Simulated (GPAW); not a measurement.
The system is Sb.

```xyz
2
Lattice="2.1542 1.2437 3.7580 -2.1542 1.2437 3.7580 0.0000 -2.4875 3.7580" Properties=species:S:1:pos:R:3 pbc="T T T"
Sb    0.0000    0.0000    8.6416
Sb    0.0000    0.0000    2.6324
```

| Item | Value |
| --- | --- |
| Program | GPAW 26.7.0 |
| Task | relaxation of cell and atoms |
| Functional | PBE |
| Potentials or basis | GPAW PAW data sets (gpaw-data 1.2.1) |
| Cutoff | 600 eV |
| Basis | pw |
| k mesh | 5 × 5 × 5 |
| Occupations | fermi-dirac, width 0.05 eV |
| Spin | no spin polarisation |

At the start: pressure 2.3 GPa; volume 30.21 Å³/atom.

Q: Where does the relaxation end?

A: Over 10 steps the energy falls by 11.0 meV/atom and the volume is 31.66 Å³/atom (+4.8 %); space group R-3m (No. 166, to 0.05 Å).

The path:
```
step  energy change (eV)  largest force (eV/Å)  pressure (GPa)  volume (Å³)
   1              0.0000                0.0213            2.31        60.41
   2             -0.0076                0.0258            1.72        60.98
   3             -0.0190                0.1408            0.07        62.80
   4             -0.0198                0.1323           -0.05        63.01
   5             -0.0216                0.0634           -0.20        63.45
   6             -0.0219                0.0195           -0.10        63.44
   7             -0.0220                0.0024            0.00        63.35
   8             -0.0220                0.0008            0.02        63.33
   9             -0.0220                0.0007            0.05        63.31
  10             -0.0220                0.0015            0.06        63.32
```

Final structure:
```xyz
2
Lattice="2.1941 1.2668 3.7972 -2.1941 1.2668 3.7972 0.0000 -2.5335 3.7972" Properties=species:S:1:pos:R:3 pbc="T T T"
Sb    0.0000    0.0000    8.7513
Sb    0.0000    0.0000    2.6402
```

Caveat: the real-space grid changes only in steps as the cell moves.

Timing: the PBE cell relaxation behind this (2 atoms in its input) needed 3.4 min of wall time on one thread of Arm Neoverse V1. The host was shared with other jobs, which can slow a run.
